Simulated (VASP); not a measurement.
# CsBr: density of states

CsBr, Pm-3m (no. 221), 2 atoms in the cell. PBE; PAW potentials Cs_sv, Br (PBE set).

What the run is for: density of states.

## Input

INCAR.step1:
```
SYSTEM = CsBr
ALGO     = Normal         ! electronic algorithm
EDIFF    = 1E-6           ! SCF threshold, eV
EFERMI   = MIDGAP       
ENCUT    = 440            ! plane-wave cutoff, eV
GGA      = PE             ! functional
GGA_COMPAT= .FALSE.      
ISMEAR   = 0              ! smearing method
LASPH    = .TRUE.         ! aspherical terms in the spheres
LCHARG   = .TRUE.         ! write CHGCAR
LREAL    = .FALSE.        ! projectors in reciprocal space
LWAVE    = .FALSE.        ! write WAVECAR
NBANDS   = 24             ! bands
NELM     = 120            ! most SCF steps
PREC     = Accurate       ! precision mode
SIGMA    = 0.03           ! smearing width, eV
```

INCAR.step2, as INCAR.step1 but for:
```
- ISMEAR = 0
- LCHARG = .TRUE.
- SIGMA = 0.03
+ EMAX = 9.77
+ EMIN = -15.23
+ ICHARG = 11
+ ISMEAR = -5
+ LCHARG = .FALSE.
+ LORBIT = 11
+ NEDOS = 4001
```

KPOINTS.step1:
```
k-points
0
Gamma
  5 5 5
```

KPOINTS.step2:
```
Automatic mesh
0
Gamma
  15 15 15
  0 0 0
```

POSCAR:
```
CsBr
1.0
    4.3256222200      0.0000000000      0.0000000000
    0.0000000000      4.3256222200      0.0000000000
    0.0000000000      0.0000000000      4.3256222200
Cs Br
1 1
Direct
    0.0000000000      0.0000000000      0.0000000000
    0.5000000000      0.5000000000      0.5000000000
```

Commands (each step's output is kept before the next begins):
```
cat potpaw_PBE.64/Cs_sv/POTCAR potpaw_PBE.64/Br/POTCAR > POTCAR
cp INCAR.step1 INCAR
cp KPOINTS.step1 KPOINTS
mpirun -np 1 vasp_std > vasp.out
cp INCAR.step2 INCAR
cp KPOINTS.step2 KPOINTS
mpirun -np 1 vasp_std > vasp.out
```

## Result

- Gap on the mesh (eV): 4.413
- Fermi level (eV): 1.773

Limits: Spin-orbit coupling is off, though it shifts bands of the heavy elements by a tenth of an eV or more.

VASP 6.6.1 took 38 s on 1 core (Intel Xeon 6975P-C (Granite Rapids)), a shared host.
